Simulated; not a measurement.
Write the native input for the program that does the following.

| Quantity | Value |
| --- | --- |
| Task | single point |
| Functional | PBE |
| Potentials or basis | built-in PAW |
| Cutoff | 420 eV (not typed: the program's choice for these potentials) |
| k mesh | 8 × 8 × 8 |
| Occupations | gaussian, width 0.023 eV |
| Spin | no spin polarisation |

HgS:

```
CELL_PARAMETERS angstrom
0.00000 2.92585 2.92585
2.92585 0.00000 2.92585
2.92585 2.92585 0.00000
ATOMIC_POSITIONS crystal
Hg 0.00000 0.00000 0.00000
S 0.75000 0.75000 0.75000
```

Measurements of this composition are mostly on another form, of space group No. 152.

These files were run (other wordings do the same):

input.yaml

```yaml
crystal:
  lattice:
    - [0.0, 2.92585, 2.92585]
    - [2.92585, 0.0, 2.92585]
    - [2.92585, 2.92585, 0.0]
  atoms:
    - { symbol: Hg, position: [0.0, 0.0, 0.0] }
    - { symbol: S, position: [0.75, 0.75, 0.75] }
hamiltonian:
  xc: pbe
  pseudopotentials: { kind: paw }
kpoints:
  mp_grid: { grid: [8, 8, 8] }
scf:
  occupations: { method: gaussian, width: 0.023 }
output:
  forces: true
  stress: true
  eigenvalues: true
```

Potentials or basis: built-in PAW.

Run with:

```bash
$ dft run input.yaml --threads 2 --pin off --max-ram 5632MiB --backend cpu --events-out ev --progress --plain --runs-dir out
```

It gave:

- Pressure: 4.3 GPa
- Band gap on the k mesh: none (metal or under the smearing width)

Run time: 2 s on 2 threads of Intel(R) Xeon(R) Processor @ 2.50GHz (Skylake/Cascade Lake) (shared host), peak memory 0.34 GiB.
